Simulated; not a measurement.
The elements of this relaxed trial crystal are hidden behind letters.

```
lattice vectors (Å)
   3.8916    0.0000    0.0000
   0.0000    4.9967    0.0000
  -3.4121    0.0000   10.6576
fractional positions
X 0.0786 0.2510 0.7765
X 0.0786 0.7490 0.2765
Z 0.9209 0.7942 0.8514
Z 0.9209 0.2058 0.3514
Q 0.4999 0.4823 0.6735
Q 0.4999 0.5177 0.1735
Q 0.5032 0.5330 0.9491
Q 0.5032 0.4670 0.4491
```

Computed with DFT PBE, scalar-relativistic, plane waves, PAW. Settings of the last relaxation (8-atom cell): 420 eV, 10×8×4 k points, Gaussian smearing of 0.10 eV, no spin polarisation.

| Quantity | Value |
| --- | --- |
| Space group | Pc (No. 7) |
| Conventional cell | a = 3.892 Å, b = 4.997 Å, c = 11.190 Å, β = 107.8° |
| Volume per atom | 25.91 Å³ |
| Density | 3.95 g/cm³ |
| Energy over the elements | +0.02 eV/atom |
| Gap on the 10×8×4 mesh of the 8-atom cell | 0 eV (a metal) |

Energies are uncorrected and count from the elements' standard states at the same level.

Question: X is a p-block element of period 3, Z is a p-block element of period 4 and Q is a p-block element of period 4. Which elements are they?

Answer: X = Al, Z = Ga, Q = As, so the formula is AlGaAs2. Density times volume gives a mean mass of 3.95 × 25.91/1.6605 = 61.6 u per atom, and this set has 61.6 u. Al is surrounded by 3 As at 2.48–2.55 Å, 1 Ga at 2.57 Å and 1 Ga at 2.96 Å; Ga has 3 As at 2.55–2.66 Å, 1 Al at 2.57 Å and 1 Al at 2.96 Å; As on its first site has 2 Al at 2.48–2.55 Å, 1 As at 2.52 Å, 1 Ga at 2.66 Å and 1 As at 3.09 Å; 1 more site not described. Other sets within the hints have nearly the same mass, so mass alone doesn't settle it; this one was computed.

This cell was reached by moving the atoms of another relaxed cell at random and relaxing again, last within the group found; it had no such test of its own. Another cell of AlGaAs2 relaxed alike, in R3m (a Materials Project cell), lies 0.44 eV/atom lower, so this cell isn't the stable form at this level.

Wall time of the runs, where recorded: PBE single point (8 atoms), 8.8 s; PBE cell relaxation (2 runs, 4 to 8 atoms), 88 s to 4.3 min each. They ran on one thread of Intel Xeon Platinum 8559C (Emerald Rapids). Launch command: `dft run input.yaml --threads 1 --pin off --max-ram 2560MiB --backend cpu --events-out ev --progress --plain --runs-dir out`. This isn't a like-for-like benchmark. The hosts were shared with other jobs. The program was a development build.
